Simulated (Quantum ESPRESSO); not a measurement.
# TiO (P-6m2) in Quantum ESPRESSO: a series of runs, part 2 of 4

Quantum ESPRESSO 7.5. The steps go on from the part before.

## Step 3: Phonons, LDA, target pressure 2 GPa, at which the enthalpy is minimised

Contents of pw.in:

```
&CONTROL
  calculation = 'scf'
  prefix = 'pwscf'
  outdir = './tmp'
  pseudo_dir = './pseudo'
  tprnfor = .true.
  tstress = .true.
  disk_io = 'low'
/
&SYSTEM
  ibrav = 0
  celldm(1) = 8
  nat = 2
  ntyp = 2
  ecutwfc = 84
  nbnd = 15
  occupations = 'smearing'
  smearing = 'mv'
  degauss = 0.01469973
/
&ELECTRONS
  conv_thr = 4d-10
  electron_maxstep = 120
  mixing_beta = 0.5
/
ATOMIC_SPECIES
Ti    47.8670 Ti.upf
O     15.9990 O.upf
CELL_PARAMETERS alat
  0.7159699854676   0.0000000000000   0.0000000000000
 -0.3579849927338   0.6200481957690   0.0000000000000
  0.0000000000000   0.0000000000000   0.7647957842126
ATOMIC_POSITIONS crystal
Ti     0.6666666667    0.3333333333    0.0000000000
O      0.0000000000    0.0000000000    0.5000000000
K_POINTS automatic
8 8 7 0 0 0
```

Contents of relax.in:

```
&CONTROL
  calculation = 'vc-relax'
  prefix = 'pwscf'
  outdir = './tmp'
  pseudo_dir = './pseudo'
  tprnfor = .true.
  tstress = .true.
  disk_io = 'low'
  nstep = 40
  forc_conv_thr = 0.0001
  etot_conv_thr = 1d-06
/
&SYSTEM
  ibrav = 0
  celldm(1) = 8
  nat = 2
  ntyp = 2
  ecutwfc = 84
  nbnd = 15
  occupations = 'smearing'
  smearing = 'mv'
  degauss = 0.01469973
/
&ELECTRONS
  conv_thr = 4d-10
  electron_maxstep = 120
  mixing_beta = 0.5
/
&IONS
  ion_dynamics = 'bfgs'
/
&CELL
  cell_dynamics = 'bfgs'
  press = 20
  press_conv_thr = 0.2
/
ATOMIC_SPECIES
Ti    47.8670 Ti.upf
O     15.9990 O.upf
CELL_PARAMETERS alat
  0.7159699854716  -0.0000000000000   0.0000000000000
 -0.3579849927358   0.6200481957656   0.0000000000000
  0.0000000000000   0.0000000000000   0.7647957842126
ATOMIC_POSITIONS crystal
Ti     0.6666666667    0.3333333333    0.0000000000
O      0.0000000000    0.0000000000    0.5000000000
K_POINTS automatic
8 8 7 0 0 0
```

Contents of scf2.in:

```
&CONTROL
  calculation = 'scf'
  prefix = 'pwscf'
  outdir = './tmp'
  pseudo_dir = './pseudo'
  tprnfor = .true.
  tstress = .true.
  disk_io = 'low'
/
&SYSTEM
  ibrav = 0
  celldm(1) = 8
  nat = 2
  ntyp = 2
  ecutwfc = 84
  nbnd = 15
  occupations = 'smearing'
  smearing = 'mv'
  degauss = 0.01469973
/
&ELECTRONS
  conv_thr = 1d-13
  electron_maxstep = 120
  mixing_beta = 0.5
  startingpot = 'file'
  startingwfc = 'file'
/
ATOMIC_SPECIES
Ti    47.8670 Ti.upf
O     15.9990 O.upf
CELL_PARAMETERS alat
  0.6509430855712  -0.0000000000000   0.0000000000000
 -0.3254715427856   0.5637332485225   0.0000000000000
  0.0000000000000   0.0000000000000   0.6512771918823
ATOMIC_POSITIONS crystal
Ti     0.6666666667    0.3333333333    0.0000000000
O      0.0000000000    0.0000000000    0.5000000000
K_POINTS automatic
8 8 7 0 0 0
```

Contents of ph.in:

```
phonons of TiO
&INPUTPH
  prefix = 'pwscf'
  outdir = './tmp'
  tr2_ph = 1d-18
  fildyn = 'dyn'
  niter_ph = 90
  alpha_mix(1) = 0.4
/
0.0000000000 0.0000000000 0.0000000000
```

Contents of dynmat.in:

```
&INPUT
  fildyn = 'dyn'
  asr = 'crystal'
  filout = 'dynmat.disp'
  fileig = 'dynmat.eig'
/
```

Potentials or basis: PseudoDojo 0.4.1 SR LDA standard.

The run is started by

```console
> OMP_NUM_THREADS=1 pw.x -in pw.in > pw.out
> OMP_NUM_THREADS=1 pw.x -in relax.in > relax.out
> OMP_NUM_THREADS=1 pw.x -in scf2.in > scf2.out
> OMP_NUM_THREADS=1 ph.x -in ph.in > ph.out
> OMP_NUM_THREADS=1 dynmat.x -in dynmat.in > dynmat.out
```

pw.out:

```text
This program is part of the open-source Quantum ESPRESSO suite
     for quantum simulation of materials; please cite
[... 9 lines left out ...]
     --------------------
     sticks:   dense  smooth     PW     G-vecs:    dense   smooth      PW
     Sum         757     757    223                18071    18071    2893

     Using Slab Decomposition

     bravais-lattice index     =            0
     lattice parameter (alat)  =       8.0000  a.u.
     unit-cell volume          =     173.8344 (a.u.)^3
     number of atoms/cell      =            2
     number of atomic types    =            2
     number of electrons       =        18.00
     number of Kohn-Sham states=           15
     kinetic-energy cutoff     =      84.0000  Ry
     charge density cutoff     =     336.0000  Ry
     scf convergence threshold =      4.0E-10
     mixing beta               =       0.5000
     number of iterations used =            8  plain     mixing
     Exchange-correlation= SLA  PW   NOGX NOGC
                           (   1   4   0   0   0   0   0)

     celldm(1)=   8.000000  celldm(2)=   0.000000  celldm(3)=   0.000000
     celldm(4)=   0.000000  celldm(5)=   0.000000  celldm(6)=   0.000000

     crystal axes: (cart. coord. in units of alat)
               a(1) = (   0.715970   0.000000   0.000000 )
               a(2) = (  -0.357985   0.620048   0.000000 )
               a(3) = (   0.000000   0.000000   0.764796 )

     reciprocal axes: (cart. coord. in units 2 pi/alat)
[... 44 lines left out ...]
        k(    4) = (   0.0000000   0.0000000   0.5603737), wk =   0.0089286
        k(    5) = (   0.0000000   0.2015972   0.0000000), wk =   0.0267857
        k(    6) = (   0.0000000   0.2015972   0.1867912), wk =   0.0535714
[... 32 lines left out ...]
        k(   39) = (   0.3491766   0.8063889   0.3735825), wk =   0.0535714
        k(   40) = (   0.3491766   0.8063889   0.5603737), wk =   0.0535714

     Dense  grid:    18071 G-vectors     FFT dimensions: (  36,  36,  36)

     Initial potential from superposition of free atoms

     starting charge      17.9986, renormalised to      18.0000
     Starting wfcs are   14 randomized atomic wfcs +    1 random wfcs

     Self-consistent Calculation

     iteration #  1     ecut=    84.00 Ry     beta= 0.50
     Davidson diagonalization with overlap
     ethr =  1.00E-02,  avg # of iterations =  3.2

     WARNING: integrated charge=    18.00383673, expected=    18.00000000
[... 76 lines left out ...]
     iteration # 10     ecut=    84.00 Ry     beta= 0.50
     Davidson diagonalization with overlap
     ethr =  2.85E-11,  avg # of iterations =  2.0

     End of self-consistent calculation

          k = 0.0000 0.0000 0.0000 (  2255 PWs)   bands (ev):

   -45.9355 -22.5366 -22.2047 -22.2047  -7.8590   7.0055   7.6400   7.6400
     9.1534  12.0476  12.4905  12.4905  12.8893  12.8893  23.8298
[... 193 lines left out ...]
   -45.8683 -22.6012 -22.4779 -22.3832  -7.0025   5.3625   5.5793   6.5649
    11.1092  12.5198  13.1481  13.6640  13.7788  18.2710  20.4021

     the Fermi energy is    11.4982 ev

     WARNING: integrated charge=    18.00798364, expected=    18.00000000

!    total energy              =    -151.82843734 Ry
     estimated scf accuracy    <          3.2E-10 Ry
     smearing contrib. (-TS)   =       0.00020403 Ry
     internal energy E=F+TS    =    -151.82864137 Ry

     The total energy is F=E-TS. E is the sum of the following terms:
     one-electron contribution =     -46.42514649 Ry
     hartree contribution      =      30.71097473 Ry
     xc contribution           =     -25.26599643 Ry
     ewald contribution        =    -110.84847317 Ry

     convergence has been achieved in  10 iterations

     Forces acting on atoms (cartesian axes, Ry/au):

     atom    1 type  1   force =     0.00000000    0.00000000    0.00000000
     atom    2 type  2   force =    -0.00000000   -0.00000000    0.00000000

     Total force =     0.000000     Total SCF correction =     0.000000

     Computing stress (Cartesian axis) and pressure

          total   stress  (Ry/bohr**3)                   (kbar)     P=     -445.24
  -0.00254511  -0.00000000   0.00000000         -374.40       -0.00        0.00
  -0.00000000  -0.00254511   0.00000000           -0.00     -374.40        0.00
  -0.00000000   0.00000000  -0.00398986           -0.00        0.00     -586.93

=------------------------------------------------------------------------------=
   JOB DONE.
=------------------------------------------------------------------------------=
```

It took 2 min on 1 thread of AMD EPYC 9R45 (Zen 5), shared host; peak memory 0.07 GiB.

Results:

```
Free energy                            : -2067.3648 eV
Relaxed volume                         : 9.07 Å³/atom
Relaxed cell                           : a = 2.756 Å, b = 2.756 Å, c = 2.757 Å, α = 90.00°, β = 90.00°, γ = 120.00°
Space group after relaxing (to 0.05 Å) : P-6m2 (No. 187)
Pressure after relaxing                : 2.0 GPa
Band gap on the k mesh                 : none (metal or under the smearing width)
Highest phonon frequency at Γ          : 556 cm⁻¹
```

The path:
| step | energy change (eV) | largest force (eV/Å) | pressure (GPa) | volume (Å³) |
| --- | --- | --- | --- | --- |
| 1 | 0.0000 | 0.0000 | -44.52 | 25.76 |
| 2 | -1.4788 | 0.0000 | -22.36 | 20.11 |
| 3 | -1.3471 | 0.0000 | 46.44 | 16.14 |
| 4 | -1.6344 | 0.0000 | -0.24 | 18.27 |
| 5 | -1.6337 | 0.0000 | 2.61 | 18.09 |
| 6 | -1.6342 | 0.0000 | 2.05 | 18.13 |
| 7 | -1.6343 | 0.0000 | 2.00 | 18.13 |

Final structure:
```
Ti O
1.0
     2.75571    0.00000    0.00000
    -1.37786    2.38652    0.00000
     0.00000    0.00000    2.75713
Ti O
1 1
Direct
  0.66667 0.33333 0.00000
  0.00000 0.00000 0.50000
```

Phonon frequencies in cm⁻¹ (negative: imaginary):
```tsv
q point	frequencies
(0.000, 0.000, 0.000)	-3 2 2 494 494 556
```

Optical modes at Γ, degenerate ones joined:
```tsv
cm⁻¹	components	symmetry	active in
494	2	E'	IR and Raman
556	1	A''2	IR
```

Caveat: the mesh is thin for the phonons of a metal; the volume moved by over 15 % at a fixed basis, so the end points are rough; semilocal functionals often make such compounds metallic where correlation or magnetic order opens a gap, which also shifts bond lengths.

(Part 2 of 4 ends here.)
